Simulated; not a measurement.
Crystal: InAs.

```
CELL_PARAMETERS angstrom
4.31140 0.00000 0.00000
-2.15570 3.73378 0.00000
0.00000 0.00000 7.08879
ATOMIC_POSITIONS crystal
In 0.33333 0.66667 0.00059
In 0.66667 0.33333 0.50059
As 0.33333 0.66667 0.37491
As 0.66667 0.33333 0.87491
```

Measurements of this composition are mostly on another form, of space group No. 216.

Base run:

* Program: an electronic-structure code
* Functional: r2SCAN
* Potentials or basis: built-in PAW
* Cutoff: 500 eV (not typed: the program's choice for these potentials)
* k mesh: 7 × 7 × 4
* Occupations: fermi-dirac, width 0.05 eV
* Spin: no spin polarisation

Its results: band gap on the k mesh 0.13 eV, direct; pressure -0.1 GPa.

After a change of settings the same cell gave: band gap on the k mesh none (metal or under the smearing width); pressure -0.6 GPa. Which change was it?
A. functional from r2SCAN to RPBE; cutoff from 500 eV (not typed: the program's choice for these potentials) to 420 eV (not typed: the program's choice for these potentials)
B. functional from r2SCAN to PBEsol; cutoff from 500 eV (not typed: the program's choice for these potentials) to 420 eV (not typed: the program's choice for these potentials)
C. functional from r2SCAN to BLYP; cutoff from 500 eV (not typed: the program's choice for these potentials) to 420 eV (not typed: the program's choice for these potentials)
D. functional from r2SCAN to revPBE; cutoff from 500 eV (not typed: the program's choice for these potentials) to 420 eV (not typed: the program's choice for these potentials)

B.

r2SCAN gives the wider gap, since meta-GGAs in the generalised Kohn-Sham scheme recover part of the derivative discontinuity.

Caveats: spin-orbit coupling is left out, which moves the levels of the heavy elements; the PAW data sets come from PBE, with cores solved anew for the run's functional, which leaves a small shift of forces and pressure; this crystal is a semiconductor, whose small gap the functional closes, so the metal is an error of the method (some runs).

Runs at the PBE level aren't shown here.

Wall times with 4 atoms in the input: RPBE band structure, 23 s; PBEsol band structure, 25 s; BLYP band structure, 26 s; revPBE band structure, 33 s; r2SCAN band structure, 50 s; r2SCAN band structure with spin-orbit coupling, 4.7 min. They ran on 2 threads of Intel Xeon at 2.5 GHz (Skylake/Cascade Lake). Launch command: `dft run input.yaml --threads 2 --pin off --max-ram 5632MiB --backend cpu --events-out ev --progress --plain --runs-dir out`. The times give a sense of scale, and aren't a controlled comparison. The hosts were shared with other jobs. The program was a development build.
